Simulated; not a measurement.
ZrC:

```
Zr C
1.0
     0.00000    2.36500    2.36500
     2.36500    0.00000    2.36500
     2.36500    2.36500    0.00000
Zr C
1 1
Direct
  0.50000 0.50000 0.50000
  0.00000 0.00000 0.00000
```

Base run:

```yaml
Program: an electronic-structure code
Functional: r2SCAN
Potentials_or_basis: all-electron LAPW, scalar-relativistic
Cutoff: 254 eV (chosen from the basis error)
Basis_error_allowed: 0.001 eV/atom
k_mesh: 10 × 10 × 10
Occupations: fermi-dirac, width 0.05 eV
Spin: no spin polarisation
```

Its results: pressure -2.6 GPa.

Q: The run is repeated on the same cell with these changes: functional from r2SCAN to LDA. What comes out?

A: Pressure -12.4 GPa.

Time and hardware: of two timed runs behind this, the shorter took 9.5 s of wall time and the longer 14 s, on one thread of Arm Neoverse V1 or Intel Xeon Platinum 8375C (Ice Lake). Shared hosts; development build.
